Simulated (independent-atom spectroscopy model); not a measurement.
Calculated for a thin film: kinematic factor at the mean atomic weight, Rutherford cross section in the laboratory frame with L'Ecuyer screening, area = atoms × cross section. Energy loss, isotope splitting and nuclear resonances are left out, resolution is ideal, and atoms about as light as the ion give no peak. Conditions: 2 MeV ⁴He ions, scattering angle 120°.

**Question.** Which composition gives this spectrum?

```
energy (keV)  relative intensity
        1423                41.9
        1738               100.0
        1797                84.0
```

In this model the signal per atom, relative to the largest, is 0.125 for the peak at 1423, 0.595 for the peak at 1738, 1.00 for the peak at 1797.

A. Rb₂Cd₂Cl₃
B. RbCdCl₃
C. Rb₂CdCl₄
D. Rb₄CdCl₆

**Answer.** C. Assignments: 1423 Cl, 1738 Rb, 1797 Cd. Intensity over signal per atom gives Cl 41.9/0.125 ≈ 340, Rb 100.0/0.595 ≈ 170, Cd 84.0/1.00 ≈ 84, in the ratio 4 : 2 : 1.
